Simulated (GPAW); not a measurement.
# ZnS (F-43m) in GPAW: notebook, part 2 of 2

GPAW 26.7.0.

## Step 4: Single point, PBE

The input, run.py:

```python
from ase import Atoms
from ase.dft.bandgap import bandgap
from ase.io import write
from ase.units import GPa
from gpaw import GPAW, PW

atoms = Atoms(['Zn', 'S'],
              cell=[[0.0, 2.702, 2.702],
                    [2.702, 0.0, 2.702],
                    [2.702, 2.702, 0.0]],
              scaled_positions=[[0.75, 0.75, 0.75],
                                [0.0, 0.0, 0.0]],
              pbc=True)

calc = GPAW(mode=PW(450),
            xc='PBE',
            kpts={'size': (7, 7, 7), 'gamma': True},
            occupations={'name': 'fermi-dirac', 'width': 0.05},
            nbands=18,
            maxiter=120,
            txt='gpaw.txt')
atoms.calc = calc
energy = atoms.get_potential_energy()
forces = atoms.get_forces()
stress = atoms.get_stress()
calc.write('gs.gpw')
write('result.traj', atoms)
print(f'Energy: {energy:.6f} eV')
print('Forces (eV/A):')
print(forces.round(4))
print('Stress (GPa):', (stress / GPa).round(3))
print('Fermi level:', round(calc.get_fermi_level(), 4), 'eV')
print(f'Gap: {bandgap(calc)[0]:.4f} eV, direct: {bandgap(calc, direct=True)[0]:.4f} eV')
```

Potentials or basis: GPAW PAW data sets (gpaw-data 1.2.1), pw.

Run with:

```
$ OMP_NUM_THREADS=1 python run.py
```

gpaw.txt:

```text
__  _  _
 | _ |_)|_||  |
 |__||  | ||/\| - 26.7.0

Input parameters:
  mode=PW(ecut=450.00000000000006),
  kpts=MonkhorstPack(size=(7, 7, 7), gamma=True),
  maxiter=120,
  nbands=18,
  occupations=Occupations(name='fermi-dirac', width=0.05),
  xc=XC(name='PBE')

Diagonalizing LCAO Hamiltonian
Converting LCAO to pw mode

                    Zn

       S

Atoms  # Å, Bohr magnetons
|   | symbol |        x |        y |        z |    initial magnetic moments |
|---|--------|----------|----------|----------|-----------------------------|
| 0 |     Zn | 4.053000 | 4.053000 | 4.053000 | ( 0.0000,  0.0000,  0.0000) |
| 1 |      S | 0.000000 | 0.000000 | 0.000000 | ( 0.0000,  0.0000,  0.0000) |

Unit cell  # Å
| periodic |        x |        y |        z |  lengths |    angles |
|----------|----------|----------|----------|----------|-----------|
|      yes | 0.000000 | 2.702000 | 2.702000 | 3.821205 | 60.000000 |
|      yes | 2.702000 | 0.000000 | 2.702000 | 3.821205 | 60.000000 |
|      yes | 2.702000 | 2.702000 | 0.000000 | 3.821205 | 60.000000 |

Number of symmetries: 24
Symmetry operations  # r_c * U_cc + t_c -> r_c
|    | kind |            matrix            |
|----|------|------------------------------|
|  0 |  E   |  1, 0, 0,  0, 1, 0,  0, 0, 1 |
|  1 |  σ   |  1, 0, 0,  0, 0, 1,  0, 1, 0 |
|  2 |  σ   |  1, 0,-1,  0, 1,-1,  0, 0,-1 |
|  3 |  C3  |  1, 0,-1,  0, 0,-1,  0, 1,-1 |
|  4 |  C3  |  1,-1, 0,  0,-1, 1,  0,-1, 0 |
|  5 |  σ   |  1,-1, 0,  0,-1, 0,  0,-1, 1 |
|  6 |  σ   |  0, 1, 0,  1, 0, 0,  0, 0, 1 |
|  7 |  C3  |  0, 1, 0,  0, 0, 1,  1, 0, 0 |
|  8 |  C2  |  0, 1,-1,  1, 0,-1,  0, 0,-1 |
|  9 |  S4  |  0, 1,-1,  0, 0,-1,  1, 0,-1 |
| 10 |  C3  |  0, 0, 1,  1, 0, 0,  0, 1, 0 |
| 11 |  σ   |  0, 0, 1,  0, 1, 0,  1, 0, 0 |
| 12 |  S4  |  0, 0,-1,  1, 0,-1,  0, 1,-1 |
| 13 |  C3  |  0, 0,-1,  0, 1,-1,  1, 0,-1 |
| 14 |  S4  |  0,-1, 1,  1,-1, 0,  0,-1, 0 |
| 15 |  C2  |  0,-1, 1,  0,-1, 0,  1,-1, 0 |
| 16 |  C3  |  0,-1, 0,  1,-1, 0,  0,-1, 1 |
| 17 |  S4  |  0,-1, 0,  0,-1, 1,  1,-1, 0 |
| 18 |  S4  | -1, 1, 0, -1, 0, 1, -1, 0, 0 |
| 19 |  C3  | -1, 1, 0, -1, 0, 0, -1, 0, 1 |
| 20 |  C3  | -1, 0, 1, -1, 1, 0, -1, 0, 0 |
| 21 |  S4  | -1, 0, 1, -1, 0, 0, -1, 1, 0 |
| 22 |  σ   | -1, 0, 0, -1, 1, 0, -1, 0, 1 |
| 23 |  C2  | -1, 0, 0, -1, 0, 1, -1, 1, 0 |

BZ-sampling:
  Number of BZ points: 343
  Number of IBZ points: 20

  Monkhorst-Pack size: [7, 7, 7]
  Monkhorst-Pack shift: [0, 0, 0]

K-points  # in reciprocal-cell coordinates
|     |                                coordinates |     weight |
|-----|--------------------------------------------|------------|
|   0 | (  0.00000000,   0.00000000,   0.00000000) | 0.00291545 |
|   1 | (  0.14285714,   0.14285714,   0.00000000) | 0.01749271 |
|   2 | (  0.14285714,   0.14285714,   0.14285714) | 0.02332362 |
|   3 | (  0.28571429,   0.14285714,   0.14285714) | 0.03498542 |
|   4 | (  0.28571429,   0.28571429,   0.00000000) | 0.01749271 |
|   5 | (  0.28571429,   0.28571429,   0.14285714) | 0.06997085 |
|   6 | (  0.28571429,   0.28571429,   0.28571429) | 0.02332362 |
|   7 | (  0.42857143,  -0.28571429,  -0.28571429) | 0.03498542 |
|   8 | (  0.42857143,   0.28571429,  -0.42857143) | 0.13994169 |
|   9 | (  0.42857143,   0.28571429,  -0.28571429) | 0.06997085 |
| ... |                                            |            |
|  19 | (  0.42857143,   0.42857143,   0.42857143) | 0.02332362 |

Plane wave coefficients: 881
Cutoff: 450.00000000000006 eV

Spin-components: 1 (collinear spins)
Bands:           18
Projectors:      11
Spin-degeneracy: 2
Datatype:        complex128

Parallelization:
  kpt:    1
  domain: 1
  band:   1

Density:
  Valence electrons: 18.0
  Components: 1
  Grid points: [20 20 20]
  Charge: 0.0  # |e|

Potential:
  Grid points: [20 20 20]

species:
  Zn:
    name:    Zinc
    Z:       30.0
    valence: 12
    core:    18
    charge:  0.0  # [|e|]
    compensation charges:
      type: gauss
      rc: 0.37  # [Å]
      lmax: 2
    cutoffs:
      filter: 2.14  # [Å]
      core: 2.28  # [Å]
    projectors
    | kind |    occ | energy [eV] | rcut [Å] |
    |------|--------|-------------|----------|
    |   4s |  2.000 |      -5.977 |    1.286 |
    |   4p |  0.000 |      -1.117 |    1.270 |
    |   3d | 10.000 |     -10.142 |    1.180 |
    |    s |        |      21.234 |    1.286 |
    |    p |        |      26.095 |    1.270 |
    |    d |        |      17.070 |    1.180 |

    Using partial waves for Zn as LCAO basis

  S:
    name:    Sulfur
    Z:       16.0
    valence: 6
    core:    10
    charge:  0.0  # [|e|]
    compensation charges:
      type: gauss
      rc: 0.24  # [Å]
      lmax: 2
    cutoffs:
      filter: 1.77  # [Å]
      core: 1.66  # [Å]
    projectors
    | kind |    occ | energy [eV] | rcut [Å] |
    |------|--------|-------------|----------|
    |   3s |  2.000 |     -17.254 |    0.974 |
    |   3p |  4.000 |      -7.008 |    0.979 |
    |    s |        |       9.957 |    0.974 |
    |    p |        |      20.203 |    0.979 |
    |    d |        |       0.000 |    0.900 |

    Using partial waves for S as LCAO basis

Reference energy: -59718.946550  # eV

eigensolver:
  PPCG
  Converge bands: occupied
  niter=2

density mixing:
  MSR1-Mixer
  Pratt-step length: 0.05
  Maximum mixing coefficient: 0.75
  Old densities: 10
  SVD Regularization: 0.005
  Good broyden scale: 1.0
  Trust region scale: 1.0
  Backstep threshold: 4.0
  History deletion threshold: 6.0
  Fourier metric: weight=20.0, sigma=0.015

occupation numbers:
  Fermi-Dirac:
    width: 0.0500  # eV

poisson solver:
  ecut: 3600.0000000000005  # eV

xc functional:
  name: PBE with 2 nearest neighbor stencil

convergence criteria:
- Maximum [total energy] change in last 3 cyles: 0.0005 eV / valence electron
- Maximum integral of absolute [dens]ity change: 0.0001 electrons / valence electron
- Maximum integral of absolute [eigenst]ate change: 4e-08 eV^2 / valence electron
maximum number of iterations: 120

SCF iterations
|iter     | |      energy | eigst |  dens |
|---------|-|-------------|-------|-------|
|iter:   1| |   -7.273557 | -0.19 |       |
|iter:   2| |   -7.186539 | -1.86 | -1.18 |
|iter:   3| |   -6.901288 | -1.52 | -1.23 |
|iter:   4| |   -6.901355 | -2.75 | -1.79 |
|iter:   5| |   -6.902714c| -3.86 | -2.23 |
|iter:   6| |   -6.902656c| -4.40 | -3.00 |
|iter:   7| |   -6.902677c| -5.36 | -3.52 |
|iter:   8| |   -6.902683c| -6.12 | -3.87 |
|iter:   9| |   -6.902683c| -8.32c| -4.91c|

Converged in 9 steps
Energy contributions relative to reference atoms: (reference = -59718.946550)

Energy contributions:
  Kinetic:          11.172088
  Coulomb:          -9.433386
  Zero:              0.017479
  External:          0.000000
  Xc:               -8.658864
  Entropy:          -0.000000
  Spinorbit:         0.000000
  ----------------------------
  Free energy:      -6.902683
  Extrapolated:     -6.902683

dipole moment: (-14.580736, -14.580736, -14.580736)  # |e|*Ang

Fermi level: 4.698
Eigenvalues  # (at kpt = [0.000, 0.000, 0.000])
| band index |      eig [eV] | occ [0-2] |
|------------|---------------|-----------|
|          0 |        -9.384 |     2.000 |
|          1 |        -2.560 |     2.000 |
|          2 |        -2.560 |     2.000 |
|          3 |        -2.560 |     2.000 |
|          4 |        -2.066 |     2.000 |
|          5 |        -2.066 |     2.000 |
|          6 |         3.753 |     2.000 |
|          7 |         3.753 |     2.000 |
|          8 |         3.753 |     2.000 |
|          9 |         5.858 |     0.000 |
|         10 |        10.123 |     0.000 |
|         11 |        10.123 |     0.000 |
|         12 |        10.123 |     0.000 |
|         13 |        15.370 |     0.000 |
|         14 |        15.370 |     0.000 |
|         15 |        15.641 |     0.000 |
|         16 |        18.295 |     0.000 |
|         17 |        18.295 |     0.000 |

Gap: 2.105 eV
Transition (v -> c):
  (s=0, k=0, n=8, [0.00, 0.00, 0.00]) -> (s=0, k=0, n=9, [0.00, 0.00, 0.00])
No difference between direct/indirect transitions

Forces  # eV/Ang
|        x |        y |        z |
|----------|----------|----------|
|  0.00000 | -0.00000 | -0.00000 |  # Zn   0
| -0.00000 | -0.00000 | -0.00000 |  # S    1

Stress tensor  # eV/Ang^3
|         x |         y |         z |
|-----------|-----------|-----------|
| -0.007514 |  0.000000 | -0.000000 |
|  0.000000 | -0.007514 | -0.000000 |
| -0.000000 | -0.000000 | -0.007514 |

# Writing to gs.gpw (mode='')
```

Hardware: 1 thread of Intel Xeon Platinum 8375C at 2.90GHz (Ice Lake), shared host.

What came out:

| Item | Value |
| --- | --- |
| Free energy | -6.9027 eV |
| Pressure | 1.2 GPa |
| Band gap on the k mesh | 2.11 eV, direct |

Caveat: the cutoff is short for stress and forces, so pressures can be off by a GPa or more.

## Step 5: For comparison

An earlier run on the cell as given: functional PBEsol; potentials or basis PAW data sets generated in the run's folder for this functional; cutoff 600 eV; basis pw; k mesh 9 × 9 × 9; occupations fermi-dirac, width 0.05 eV; no spin polarisation.

* Pressure: -2.0 GPa
* Band gap on the k mesh: 1.97 eV, direct

## Step 6: The runs side by side

```csv
task,level,potentials or basis,cell,k mesh,cutoff (eV),maxiter,optimizer,fmax,max steps,target pressure,gap on the mesh (eV),pressure (GPa)
relaxation of cell and atoms,PBEsol,"PAW data sets generated in the run's folder for this functional, pw",relaxed to 20 GPa,9 × 9 × 9,600,150,BFGS,0.02 eV/Å,60,20 GPa,2.78,20.0
relaxation of cell and atoms,PBEsol,"PAW data sets generated in the run's folder for this functional, pw",relaxed to 30 GPa,9 × 9 × 9,600,150,BFGS,0.02 eV/Å,60,30 GPa,2.61,30.0
single point,PBE,"GPAW PAW data sets (gpaw-data 1.2.1), pw",as given,7 × 7 × 7,450,120,-,-,-,-,2.11,1.2
single point,PBEsol,"PAW data sets generated in the run's folder for this functional, pw",as given,9 × 9 × 9,600,150,-,-,-,-,1.97,-2.0
```

Alike in all rows: no spin polarisation; smearing fermi-dirac 0.05 eV.

Caveats: the real-space grid changes only in steps as the cell moves (some runs); an odd mesh through Γ misses points on the zone boundary, where band edges often lie (some runs); the cutoff is short for stress and forces, so pressures can be off by a GPa or more (some runs).

Total energies depend on the potentials used, so only differences within one code and one set of settings carry meaning.

## Step 7: How close it comes

Step 4. Measured gap of ZnS: 3.85 eV (direct; 19 K; quoted in “Electronic, vibrational, and thermodynamic properties of ZnS (zincblende and rocksalt structure)”, 2009, arxiv:0911.5022). This calculation gives 2.11 eV (-1.74 eV). The value is that of PBE, without temperature or zero-point motion. Semilocal functionals fall short of measured gaps as a rule.
